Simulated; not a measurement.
A 4-atom cell of ZnCdS2 (P-4m2) from a materials database, relaxed with r2SCAN, was run in a plane-wave code under altered settings. All numbers are computed, without spin polarisation but where a row says otherwise.

```
Zn Cd S
1.0
     3.95709    0.00000    0.00000
     0.00000    3.95709    0.00000
     0.00000    0.00000    5.70089
Zn Cd S
1 1 2
Direct
  0.00000 0.00000 0.50000
  0.50000 0.50000 0.00000
  0.50000 0.00000 0.27596
  0.00000 0.50000 0.72404
```

The base run's other keys:
```yaml
kpoints:
  mp_grid: { grid: [4, 4, 2] }
hamiltonian:
  xc: hse06
scf:
  occupations: { method: fixed }
  n_extra_bands: 5
```

It takes 15 iterations with 1763 plane waves at 420 eV and 12 k points, and leaves a mean stress of +0.83 GPa. The gap over this mesh is 2.551 eV. It ran on 4 threads of Arm Neoverse N1 (shared host).

Outcomes, with energy and stress as changes against the base:
```csv
setting,outcome,ΔF (meV/atom),Δ mean stress (GPa),gap on the mesh (eV),iterations,wall time
"PBE hybrid, exx coeff 0.4, omega 0.5 1/Å",converged,–,+0.3,2.410,20,31 s
hamiltonian.xc: pbe0,converged,–,-0.2,3.225,15,26 s
"PBE hybrid, exx coeff 0.15, omega 0.2078 1/Å",converged,–,+0.4,2.095,15,25 s
scf.occupations: cold 0.001,converged,0.0,0.0,2.551,16,26 s
```
A dash marks a value that wasn't obtained or can't be compared. Stress is positive in compression. The base took 26 s. The base's mesh is coarse for a hybrid, so its own values aren't converged.

- PBE hybrid, exx coeff 0.4, omega 0.5 1/Å. That is 40 % exact exchange, screened with ω = 0.5 1/Å, against HSE06's 25 % screened at 0.208 1/Å. The mean stress moves by +0.3 GPa and the gap on the mesh by -0.141 eV (to 2.410). Totals of different functionals aren't comparable.
- hamiltonian.xc: pbe0. The mean stress moves by -0.2 GPa and the gap on the mesh by +0.674 eV (to 3.225). It's another functional on the same cell, so totals aren't comparable.
- PBE hybrid, exx coeff 0.15, omega 0.2078 1/Å. That is 15 % exact exchange, screened with ω = 0.2078 1/Å, against HSE06's 25 % screened at 0.208 1/Å. The mean stress moves by +0.4 GPa and the gap on the mesh by -0.456 eV (to 2.095). Totals of different functionals aren't comparable.

Within 1 meV an atom, 0.1 GPa and 0.005 eV of the base stay: scf.occupations: cold 0.001.

Spin-orbit coupling is left out.

The program warns that its thresholds are loose for a hybrid's stress.

The meshes of the hybrids are coarse, so their gaps aren't converged to the digits shown.
